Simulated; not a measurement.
## Li$_{2}$Se: two-dimensional strain map

Theory: DFT PBE, scalar-relativistic, plane waves, PAW. Settings: plane waves to 420 eV, k-mesh 8×8×8 (Γ-centred), Gaussian smearing 0.05 eV. No spin polarisation. Energies are free energies at this smearing, counted from the undisturbed cell; pressure is positive in compression.

Reference structure (as given, not relaxed at this level; it stands at 0.0 GPa):

```yaml
crystal:
  lattice:
    - [0.00000, 3.00250, 3.00250]
    - [3.00250, 0.00000, 3.00250]
    - [3.00250, 3.00250, 0.00000]
  atoms:
    - { symbol: Li, position: [0.25000, 0.25000, 0.25000] }
    - { symbol: Li, position: [0.75000, 0.75000, 0.75000] }
    - { symbol: Se, position: [0.00000, 0.00000, 0.00000] }
```

The cell is strained by p along both x and y and by q along z, fractional coordinates fixed. Points are written (p, q).

p was sampled at -0.050, -0.025, 0.000, 0.025, 0.050 and q at -0.050, -0.025, 0.000, 0.025, 0.050.

**Question.** Where on the computed points is the energy highest, and how high?

**Answer.** At (-0.050, -0.050): 50.0 meV/atom.

**Question.** Away from (0, 0), which computed point is lowest?

**Answer.** (0.000, 0.025): 2.2 meV/atom.

The map, in meV/atom:

```csv
p \ q,-0.050,-0.025,0.000,0.025,0.050
-0.050,50.0,35.2,26.4,23.1,24.9
-0.025,22.5,11.7,6.3,6.1,10.5
0.000,10.0,2.5,0.0,2.2,8.9
0.025,10.4,5.6,5.5,9.8,18.1
0.050,22.1,19.5,21.3,27.1,36.8
```

Run times: 25 of the runs behind this (PBE single point; inputs of 3 atoms) needed 1.5 to 3.9 s of wall time each (median 2.8 s), on one thread of Arm Neoverse V1. Launch command: `dft run input.yaml --threads 1 --pin off --max-ram 2560MiB --backend cpu --events-out ev --progress --plain --runs-dir out`. The hosts were shared with other jobs. The program was a development build.
